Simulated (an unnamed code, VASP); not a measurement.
## Ga15P17 (P_Ga): VASP beside the unnamed code

Wanted: the spread between two codes on one cell, functional and k mesh. The cell is taken from a series of runs on this material, whose earlier steps may have relaxed, scaled, displaced or heated it; both programs get it as it stands.

Calculated with the unnamed code; plane waves, with VASP 6.6.1 beside it; HSE06.

In doubt: a hybrid run on one k-point, which bears on gaps, levels and energies.

## Step 1: The structure

The cell holds 32 atoms: 15 Ga and 17 P. Cell: a = 9.420 Å, b = 9.420 Å, c = 9.420 Å, α = 109.5°, β = 109.5°, γ = 109.5°. It derives from GaP (GaP (F-43m)). Nearest the centre at fractional (0.250, 0.500, 0.250): P16 at 0.01 Å, P19 at 2.23 Å, P23 at 2.23 Å, P28 at 2.24 Å, P22 at 2.24 Å, Ga4 at 3.83 Å, Ga13 at 3.83 Å, Ga7 at 3.83 Å. The cell carries charge +2.

Structure file:

```xyz
32
Lattice="-5.4389 5.4389 -5.4389 5.4389 5.4389 5.4389 5.4389 -5.4389 -5.4389" Properties=species:S:1:pos:R:3 pbc="T T T"
Ga    0.0016    0.0030  -10.8301
Ga    0.0017    2.6601   -8.1734
Ga    5.4350    0.0030   -0.0719
Ga    5.4348    2.7796    2.7044
Ga    8.1572    2.7199   -0.0121
Ga    2.7779    0.0035   -2.7286
Ga    2.7778    5.4365    2.7043
Ga    5.4348    5.4362    0.0476
Ga    0.0018    2.7796   -2.7285
Ga    0.0017    5.4362   -0.0720
Ga    5.4348    2.6601   -2.7286
Ga    2.7185    8.1587   -0.0121
Ga    2.6584    0.0035   -8.1736
Ga    2.7184    2.7197   -5.4510
Ga    2.6583    5.4365   -2.7288
P     2.7184    2.7199   -0.0122
P     4.0611    6.7800   -4.0724
P     4.0969   -1.3762   -1.3909
P     4.0101    1.4281    1.2794
P     4.0967    4.0985    4.0838
P     1.3756   -1.3405   -4.0724
P     1.4265    1.4282   -1.3037
P     1.4265    4.0115    1.2795
P     6.8143    1.3412   -1.3907
P    -1.3418    1.3769   -4.0723
P    -1.3780    4.0986   -1.3909
P     4.0970    1.3411   -4.1082
P     4.0099    4.0117   -1.3040
P     6.7786    4.0625   -4.0724
P     1.3396    1.3412   -6.7938
P     1.3397    4.0983   -4.1082
P     1.3396    6.8160   -1.3907
```

## Step 2: unnamed code: single point, HSE06

The unnamed code runs on its PAW soft_1 files.

A single point takes one fixed geometry, so differences don't come from the geometry; what else differs is listed under the comparison.

File input.yaml:

```yaml
crystal:
  checkpoint: "../qp2.relax.run"
  host: checkpoint
total_charge: 2
basis:
  ecutwfc: 420
  xc_grid: 2
hamiltonian:
  xc: hse06
  pseudopotentials: { kind: paw, paw: { folder: soft_1 } }
kpoints:
  mp_grid: { grid: [1, 1, 1] }
scf:
  occupations: { method: fixed }
  max_iter: 100
output:
  forces: true
  charged_corrections:
    epsilon: 10.68
    static_epsilon: 12.72
    defect_position: [0.25, 0.5, 0.25]
  eigenvalues: true
  eigenstates: { localisation: true }
  populations: true
checkpoint:
  read: "../qp2.relax.run"
  write: "../qp2.hyb.run"
  compress: false
  write_wavefunctions: false
  write_every: 100000
```

Started as:

```sh
dft run input.yaml --threads 8 --pin off --max-ram 18841MiB --backend cpu --events-out ev --progress --plain --runs-dir out
```

Numbers of over 12 decimals in the logs are rounded to 6 here.

Log:

```text
Warning: checkpoint.read: hamiltonian.xc differs: saved pbesol, current hse06; the SCF iterates under this deck's functional from the saved state
crystal.checkpoint: the structure is that of <dir>, a `relax` run, at its step 4: its result, under pbesol at a charge of 2 e; 32 atoms read, 0 with a starting moment; this deck's functional is hse06; crystal.structure_sha256 for this input is
exact exchange: scf.exx.singularity resolves to wigner_seitz, which cuts the screened interaction at the faces of the exchange supercell's Wigner-Seitz cell, so that each pair interacts once, at the shortest of its separations (the periodic images that this leaves out come, for a point-like exchange hole, to about 0.020 eV on a filled level). The cut falls within the interaction's reach, and what an exchange supercel [...]
Engine: dft, aarch64-unknown-linux-gnu
Pseudopotentials: kind: paw
Pseudopotential: Ga, paw, valence charge 13, recommended cutoff 420 eV (normal), soft_1/Ga.paw
Pseudopotential: P, paw, valence charge 5, recommended cutoff 420 eV (normal), soft_1/P.paw
Functional definition: HSE06
  parameter a = 0.25
  parameter omega = 0.11/bohr
  exchange = pbe_x - a*pbe_x_sr(omega) + a*exact_x_sr(omega)
  correlation = pbe_c
davidson cushion auto → on  (no smearing: the cushion is to keep the highest requested band from converging to the state above it; pin scf.eigensolver.cushion to override)
Crystal: 32 atoms, lattice volume = 643.561 Å³
Basis set: ecut = 420 eV, 12623 PW (Γ), exchange–correlation on 128×128×128 points (8 copies of the dense FFT grid, shifted against one another)
Bands: 171, of which v1, the nominal top of the filled ones, is band 139 counted from 1 (138 counted from 0)
Symmetry: 1 space group operations
Space group: P1 (ITA 1), of the structure as read, at distance tolerance 8.6e-5 Å
k-points: 1
Non-local potential: Ga, projectors of the file, l = 0: 2, l = 1: 2, l = 2: 3, l = 3: 1
Non-local potential: P, projectors of the file, l = 0: 2, l = 1: 2, l = 2: 1
PAW form: soft (Blöchl's): semilocal exchange-correlation on the pseudo side does not see the compensation charge
PAW frozen core: Ga, regenerated for the run's functional, and the local potential with it (the file was generated under x = pbe(κ = 0.804, μ = 0.219515), c = pbe(β = 0.066725))
PAW frozen core: P, regenerated for the run's functional, and the local potential with it (the file was generated under x = pbe(κ = 0.804, μ = 0.219515), c = pbe(β = 0.066725))
PAW one-centre angular grid: Ga, 590 points (default); XC on 64 Gauss nodes
PAW one-centre angular grid: P, 110 points (default); XC on 64 Gauss nodes
Initial density: read from a saved state, or passed on in memory by an earlier SCF of this step, an earlier step, the calling program or the single point that the run made first
Initial wavefunctions: pseudopotential atomic-orbital guess
Functional: x = pbe(κ = 0.804, μ = 0.219515), c = pbe(β = 0.066725), warm-up for x = pbe(κ = 0.804, μ = 0.219515) + 0.25 (exact − pbe) at short range (hse, ω = 0.207870 Å⁻¹), c = pbe(β = 0.066725); HSE06 as pw.x's `hse` composes it (authors' and Libxc's form: `xc: wpbeh`)
iter 1 solved again at ethr=7.95e-5 eV; its pass at ethr=1.00e-1 eV (dr2=2.21e-1 eV) is discarded
SCF iter   1: F=—  HF=-69615.376869 eV  |F-HF|=—  |Δ(HF+E_count)|=         —  Δρ=4.66e-3  dr2=1.82e-1  ethr=7.95e-5  ⟨swp⟩=11.0  Hψ=1621  notcnv=0  reapply=1
preconditioner: auto → none  [insulator: Δε(μ)=1.048 eV  Ē_g=13.673 eV  n_scr=140 (ndim 8)  ℏωp=24.4 eV  f_vac=0.009]
iter 2 solved again at ethr=4.14e-6 eV; its pass at ethr=6.54e-5 eV (dr2=1.15e-2 eV) is discarded
SCF iter   2: F=—  HF=-69615.320744 eV  |F-HF|=—  |Δ(HF+E_count)|=   5.61e-2  Δρ=1.21e-3  dr2=1.13e-2  ethr=4.14e-6  ⟨swp⟩=4.0  Hψ=867  notcnv=0  defer=1
SCF iter   3: F=—  HF=-69615.321249 eV  |F-HF|=—  |Δ(HF+E_count)|=   5.05e-4  Δρ=6.44e-4  dr2=7.64e-3  ethr=4.06e-6  ⟨swp⟩=5.0  Hψ=443  notcnv=0  defer=1
[...]
Frozen-core exchange: fock
SCF iter   1: F=—  HF=-69632.502902 eV  |F-HF|=—  |Δ(HF+E_count)|=         —  Δρ=5.91e-5  dr2=4.19e-5  ethr=7.49e-7  ⟨swp⟩=4.0  Hψ=449  notcnv=0
preconditioner: auto → none  [insulator: Δε(μ)=1.872 eV  Ē_g=16.162 eV  n_scr=140 (ndim 8)  ℏωp=24.4 eV  f_vac=0.013]
SCF iter   2: F=—  HF=-69632.502896 eV  |F-HF|=—  |Δ(HF+E_count)|=   6.95e-6  Δρ=1.50e-5  dr2=2.77e-6  ethr=1.37e-8  ⟨swp⟩=4.0  Hψ=582  notcnv=0
SCF iter   3: F=—  HF=-69632.502911 eV  |F-HF|=—  |Δ(HF+E_count)|=   1.54e-5  Δρ=1.12e-5  dr2=1.45e-6  ethr=3.33e-10  ⟨swp⟩=6.0  Hψ=687  notcnv=0
SCF iter   4: F=—  HF=-69632.502911 eV  |F-HF|=—  |Δ(HF+E_count)|=   4.30e-7  Δρ=3.02e-6  dr2=1.47e-7  ethr=3.33e-10  ⟨swp⟩=4.0  Hψ=478  notcnv=0
SCF iter   5: F=—  HF=-69632.502911 eV  |F-HF|=—  |Δ(HF+E_count)|=   3.94e-7  Δρ=2.16e-6  dr2=4.88e-8  ethr=3.37e-11  ⟨swp⟩=7.0  Hψ=601  notcnv=0
SCF iter   6: F=-69632.502911 eV  HF=-69632.502911 eV  |F-HF|=1.08e-9  |Δ(HF+E_count)|=   2.39e-8  Δρ=4.21e-7  dr2=4.58e-9  ethr=1.56e-11  ⟨swp⟩=4.0  Hψ=538  notcnv=0
SCF 3 converged in 6 iterations: F = -69632.502911 eV  dr2 = 4.58e-9
  Residual-converged pass: ⟨swp⟩=3.0  Hψ=427  notcnv=0  max |occ|·‖R‖ = 1.6e-6 eV (tolerance 1.8e-6 eV)  dr2=4.61e-9  dr2_onsite=1.01e-9  max |Δocc| = 0.0e0
hybrid outer 2: dexx = +1.449e-5 eV, tail = 4.88e-7 eV, Δε = 2.47e-3 eV (about 9.26e-5 eV left of the loop's levels), ΔF = 5.76e-3 eV/Å (tail 1.00e-3)
Exchange kernel: α = 0.2500, screened, ω = 0.2079 Å⁻¹, Wigner–Seitz truncation, v(0) = 839.5576 eV·Å³, q-mesh 1×1×1, nearest image of the exchange supercell L = 9.42 Å, pair-density grid 36×36×36, without the augmentation charges, whose exchange is taken in its separable form (sized by the pseudopotential files, 54×54×54 at the most)
Frozen-core exchange: fock
SCF iter   1: F=—  HF=-69632.502907 eV  |F-HF|=—  |Δ(HF+E_count)|=         —  Δρ=1.90e-6  dr2=3.09e-8  ethr=8.78e-10  ⟨swp⟩=7.0  Hψ=470  notcnv=0
preconditioner: auto → none  [insulator: Δε(μ)=1.871 eV  Ē_g=16.161 eV  n_scr=140 (ndim 8)  ℏωp=24.4 eV  f_vac=0.013]
SCF iter   2: F=-69632.502907 eV  HF=-69632.502907 eV  |F-HF|=1.51e-9  |Δ(HF+E_count)|=   9.28e-9  Δρ=4.37e-7  dr2=4.37e-9  ethr=9.62e-12  ⟨swp⟩=5.0  Hψ=542  notcnv=0
SCF 4 converged in 2 iterations: F = -69632.502907 eV  dr2 = 4.37e-9
  Residual-converged pass: ⟨swp⟩=2.0  Hψ=338  notcnv=0  max |occ|·‖R‖ = 3.1e-6 eV (tolerance 3.2e-6 eV)  dr2=4.36e-9  dr2_onsite=9.97e-10  max |Δocc| = 0.0e0
hybrid outer 3: dexx = +1.424e-8 eV, tail = 1.14e-8 eV, Δε = 8.59e-5 eV (about 1.53e-5 eV left of the loop's levels), ΔF = 7.90e-5 eV/Å (tail 1.53e-4)
the search or the solves at the SCF's close seem to have found levels that the self-consistency loop had missed (the run counts 2). By its estimate they hold under 1e-12 electrons; where the run keeps them, the occupations were computed again with them
hybrid SCF converged: 3 outer / 16 inner (+6 warm-up), last move |dexx| = 1.42e-8 eV, tail = 1.14e-8 eV
Stability not checked: this state was not tested for a lower state beside it, because the functional holds exact exchange (a hybrid, or Hartree-Fock), whose exchange loop this test does not read (fock_operator; see scf.lower_state_search)
Free energy (F): -69632.502907 eV
Frozen-core exchange: fock
Harris-Foulkes:  -69632.502907 eV  (|F-HF|=1.51e-9)
Internal energy: -69632.502907 eV  (E = F + TS)
E sigma→0 (E₀):  -69632.502907 eV
Fermi energy:    6.591616 eV
--- Per-component energies (eV) ---
  E_band       = -1426.268954
  E_kinetic    = 2821.052339
  E_local      = -25656.820728  (includes V_loc(G=0)·N_el)
  E_nonlocal   = -837.177752
  E_hartree    = 15527.030053
  E_xc         = -1752.792981
  E_vxc        = -1496.662826  (∫ρ·V_xc dr)
  E_exx        = -857.869245  (= α·E_x^exact, valence–valence)
  E_paw        = -38988.919694  (= ΣΔE_a)
  E_vpaw       = -5594.983251  (= ΣTr[D̂ρ^β])
  E_aug_tail   = -0.003355  (compensation charges beyond the density's cutoff)
  E_ewald      = -19887.399222
  E_core_change = 0.397675  (= ΣΔE_core)
  E_smearing   = -0.000000  (= −TS)
  E_closure    = 0.000002  (closes the sum)
  E_deformation_potential = 26.929174  (in the stress; not in F)
  Σ components = -69632.502907   (vs F -69632.502907, Δ=0.00e0)
--- Forces (eV/Å), atoms counted from 1 ---
  atom   1  Ga    -0.03702578    -0.03644728     0.01813357
  atom   2  Ga    -0.03740605    -0.01921652     0.03739366
  atom   3  Ga     0.03678224    -0.03648476    -0.01872715
  atom   4  Ga     0.03711186     0.01826180     0.03739112
  atom   5  Ga     0.00015748    -0.00018872    -0.00022337
  atom   6  Ga     0.01954877    -0.03757623    -0.03741117
  atom   7  P     -0.00120100     0.00021368     0.00005341
  atom   8  Ga     0.01956457     0.03720105     0.03768811
  atom   9  Ga     0.03768788     0.03831645     0.01850017
  atom  10  Ga    -0.03759288     0.01869184    -0.03779625
  atom  11  Ga    -0.03753815     0.03785050    -0.01888776
  atom  12  Ga     0.03764897    -0.01923164    -0.03789433
  atom  13  Ga    -0.00053780    -0.00001058    -0.00024796
  atom  14  Ga    -0.01860700    -0.03753603     0.03793813
  atom  15  Ga    -0.00063357    -0.00023880    -0.00009053
  atom  16  Ga    -0.01827401     0.03722817    -0.03702861
  atom  17  P     -0.06910213     0.00172910    -0.00165393
  atom  18  P     -0.00183723    -0.06910484     0.00161368
  atom  19  P     -0.16925864     0.16985050    -0.16896095
  atom  20  P     -0.00105331    -0.00122553     0.06877469
  atom  21  P      0.06861939    -0.00150694    -0.00145227
  atom  22  P      0.16938118     0.16884807     0.16962638
  atom  23  P      0.17027840    -0.17012397    -0.16962269
  atom  24  P      0.06904133     0.00172082     0.00141049
  atom  25  P     -0.00177513     0.06902669    -0.00147589
  atom  26  P     -0.06868552    -0.00177310     0.00178896
  atom  27  P     -0.00162261     0.00165472    -0.06864992
  atom  28  P     -0.16994440    -0.16979202     0.17002844
  atom  29  P      0.00143021    -0.06918596    -0.00148114
  atom  30  P      0.00165997     0.00140881     0.06890451
  atom  31  P      0.00152711    -0.00152956    -0.06899015
  atom  32  P      0.00164606     0.06916651     0.00136245
  max |Σ_I F_I| component: 1.37e-5 eV/Å
--- Charged-cell corrections in eV (Makov–Payne, q = +2.000 e, ε = 10.680 of the electrons, 12.720 with the ions) ---
  F (periodic)     = -69632.502907  (uncorrected; the corrections below are reported, never added to it)
  E_corr1          = +0.902154  (monopole, q²α_M/2εL)
  F Makov-Payne    = n/a  (the rows are of the electrons' constant alone; dft place-levels tells what screens the charge)
  no potential alignment in this run, which stands beside a crystal: run the host's input off dft write-host-input, and read the two finished runs by dft place-levels (neither reads a slab, a wire or a sheet, whose cell leaves a vacuum)
--- Band table (eV) ---
  k-point 0: bands = [... 135 lower, 5.5378, 6.5915, 6.5916, 6.5916, 8.4627, 8.7278, 8.7281, 8.7282, ... 28 higher]
--- Löwdin populations: 32 sites ---
  site symbol       q [e]
     0     Ga     12.7738
     1     Ga     12.7738
     2     Ga     12.7738
     3     Ga     12.7738
     4     Ga     12.7528
     5     Ga     12.7738
     6      P      4.4370
     7     Ga     12.7738
     8     Ga     12.7738
     9     Ga     12.7738
    10     Ga     12.7738
    11     Ga     12.7738
    12     Ga     12.7528
    13     Ga     12.7738
    14     Ga     12.7528
    15     Ga     12.7738
    16      P      5.0930
    17      P      5.0929
    18      P      5.0198
    19      P      5.0929
    20      P      5.0929
    21      P      5.0197
    22      P      5.0197
    23      P      5.0929
    24      P      5.0929
    25      P      5.0930
    26      P      5.0930
    27      P      5.0197
    28      P      5.0929
    29      P      5.0930
    30      P      5.0929
    31      P      5.0930
  spilling = 0.002966 (of n_electrons = 278.000000)
```

The job ended after 24 s (8 threads of Arm Neoverse V2, shared host; peak memory 1.2 GiB).

Reading the cycles: dr2 is the Hartree energy of the density residual (eV), the measure of convergence; HF is the Harris–Foulkes estimate of the energy, which meets the free energy F at convergence.

[end of part 1 of 2]

[Lines on the potential files, build, host, timing and source positions are cut from VASP's logs without a mark.]

[Logs are printed without paths, hosts, clocks, repeated set-up lines and the standing remarks that a program may print on its own settings, such as how far it seeks lower states.]

[Hosts, paths, dates, database ids (printed as entryN), source tags and the programs' standing remarks are cut or masked in the printed files.]

[VASP runs that did not converge can be left out without a line of their own.]
